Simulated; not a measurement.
MnRh:

```
Rh Mn
1.0
     2.77893    0.00000    0.00000
     0.00000    2.77893    0.00000
     0.00000    0.00000    3.56000
Rh Mn
1 1
Cartesian
  1.3895 1.3895 1.7800
  0.0000 0.0000 0.0000
```

```yaml
Program: an electronic-structure code
Task: relaxation of cell and atoms
Functional: BLYP
Dispersion: D4
Potentials_or_basis: built-in PAW
Cutoff: "420 eV (not typed: the program's choice for these potentials)"
k_mesh: 10 × 10 × 8
Occupations: fermi-dirac, width 0.05 eV
Spin: collinear spin, ferromagnetic start
Starting_moments: "[0.6, 4.0] μB"
```

At the start: volume 13.75 Å³/atom.

Task: Where does the relaxation end?

Result: It ends after 9 steps and the volume is 13.71 Å³/atom (-0.3 %); space group Pm-3m (No. 221, to 0.05 Å); moment 4.11 μB per cell.

The path:
```csv
step,energy change (eV),largest force (eV/Å),volume (Å³)
1,0.0000,0.0000,27.49
2,-0.0295,0.0000,26.83
3,-0.0858,0.0000,26.89
4,-0.1571,0.0000,27.21
5,-0.1702,0.0000,27.41
6,-0.1703,0.0000,27.37
7,-0.1743,0.0000,27.37
8,-0.1744,0.0000,27.42
9,-0.1745,0.0000,27.42
```

Final structure:
```
CELL_PARAMETERS angstrom
3.01869 0.00000 0.00000
0.00000 3.01869 0.00000
0.00000 0.00000 3.00868
ATOMIC_POSITIONS crystal
Rh 0.50000 0.50000 0.50000
Mn 0.00000 0.00000 0.00000
```

Caveat: the plane-wave basis is chosen anew once the cell has moved, so the energies of steps on either side of that aren't comparable; pairwise dispersion overbinds metals, which lowers pressure and volume; the PAW data sets come from PBE, with cores solved anew for the run's functional, which leaves a small shift of forces and pressure.

Time and hardware: the BLYP+D4 cell relaxation behind this (2 atoms in its input) needed 66 s on 2 threads of Arm Neoverse V1, with a peak memory of 0.43 GiB. Command: `dft run input.yaml --threads 2 --pin off --max-ram 5632MiB --backend cpu --events-out ev --progress --plain --runs-dir out`. The host was shared with other jobs. The program was a development build.
